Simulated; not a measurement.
**Pressure against volume: InTe**

```cif
data_structure
_symmetry_space_group_name_H-M 'P 1'
_symmetry_Int_Tables_number 1
_cell_length_a 3.6100
_cell_length_b 3.6100
_cell_length_c 3.6100
_cell_angle_alpha 90.000
_cell_angle_beta 90.000
_cell_angle_gamma 90.000
_cell_volume 47.05
loop_
_atom_site_label
_atom_site_type_symbol
_atom_site_fract_x
_atom_site_fract_y
_atom_site_fract_z
_atom_site_occupancy
In1 In 0.00000 0.00000 0.00000 1
Te1 Te 0.50000 0.50000 0.50000 1
```

The runs use the primitive cell with vectors (3.610, 0.000, 0.000), (0.000, 3.610, 0.000), (0.000, 0.000, 3.610) Å, to which the k mesh refers.

The cell comes from COD entry 1537671, which wasn't checked; take it as a given geometry.

Spin–orbit coupling is left out, though it moves levels of the heavy atoms by tenths of an eV or more.

Levels of theory: DFT, PBE, all-electron LAPW, scalar-relativistic; DFT, PBE, PAW with the program's default frozen-core files, scalar-relativistic.

For LAPW: a Γ-centred 10×10×10 k mesh, Fermi–Dirac smearing of 0.05 eV, basis error target 1 meV/atom, no spin polarisation. PAW takes a cutoff of 420 eV at this cell. The runs share mesh, smearing and spin set-up. Plane-wave (PAW) pressures include the program's estimate of the Pulay term.

The cell above is scaled evenly, with fractional coordinates and shape held.

```
V/V(cell)  V (Å³/atom)  P, LAPW (GPa)  P, PAW (GPa)  free energy over the lowest listed, PAW (meV/atom)
   0.9500       22.347          19.50         19.49                                               208.2
   0.9750       22.935          16.59         16.58                                               142.1
   1.0000       23.523          14.01         14.00                                                86.1
   1.0250       24.111          11.69         11.68                                                39.0
   1.0500       24.699           9.62          9.62                                                 0.0
```

Cost: 10 timed runs behind this (inputs of 2 atoms) took 4.5 to 24 s of wall time each (median 15 s), on one thread of Arm Neoverse V1. Launch command: `dft run input.yaml --threads 1 --pin off --max-ram 2048MiB --backend cpu --events-out ev --progress --plain --runs-dir out`. The hosts were shared, and the program was a development build.
